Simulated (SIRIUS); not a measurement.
A run of SIRIUS 7.10.0 is set up as follows.

The input sirius.json:

```json
{
  "control": {
    "processing_unit": "cpu",
    "verbosity": 2,
    "num_bands_to_print": 23,
    "print_forces": true,
    "print_stress": true
  },
  "parameters": {
    "electronic_structure_method": "pseudopotential",
    "xc_functionals": ["XC_GGA_X_PBE", "XC_GGA_C_PBE"],
    "gk_cutoff": 9.2,
    "pw_cutoff": 18.4,
    "ngridk": [10, 10, 7],
    "shiftk": [0, 0, 0],
    "smearing": "fermi_dirac",
    "smearing_width": 0.0018374661,
    "num_bands": 23,
    "num_mag_dims": 0,
    "num_dft_iter": 100,
    "energy_tol": 1e-08,
    "density_tol": 1e-06
  },
  "iterative_solver": {
    "type": "davidson",
    "min_tolerance": 1e-09,
    "tolerance_scale": [0.1, 0.25]
  },
  "mixer": {
    "type": "anderson",
    "beta": 0.7,
    "max_history": 8
  },
  "settings": {
    "tol_ne": 1e-10,
    "pseudo_grid_cutoff": 6.5
  },
  "unit_cell": {
    "lattice_vectors": [
      [3.125837556718, -4.425007259863, 0.0],
      [3.125837556718, 4.425007259863, 0.0],
      [0.0, 0.0, 7.865839484843]
    ],
    "atom_coordinate_units": "lattice",
    "atom_types": ["Ta", "Ru"],
    "atom_files": {
      "Ta": "Ta.json",
      "Ru": "Ru.json"
    },
    "atoms": {
      "Ta": [
        [0.508285, 0.509398, 0.495954]
      ],
      "Ru": [
        [0.010428, -0.022121, -0.013838]
      ]
    }
  }
}
```

Potentials or basis: PseudoDojo 0.4.1 PBE standard (scalar relativistic).

The run is started by

```console
$ upf_to_json Ta.upf
$ upf_to_json Ru.upf
$ OMP_NUM_THREADS=1 sirius.scf --input=sirius.json --output=out.json --task=0
```

(1) Predict the pressure.

(2) What does it give for the largest force?

(3) Predict the band gap on the k mesh.

## Answers

(1) -0.1 GPa.

(2) 0.544 eV/Å.

(3) none (metal or under the smearing width).

The PBE single point behind this (2 atoms in its input) took 8 min (wall time) on one thread of Arm Neoverse V2. The host was shared, so the time is rough.
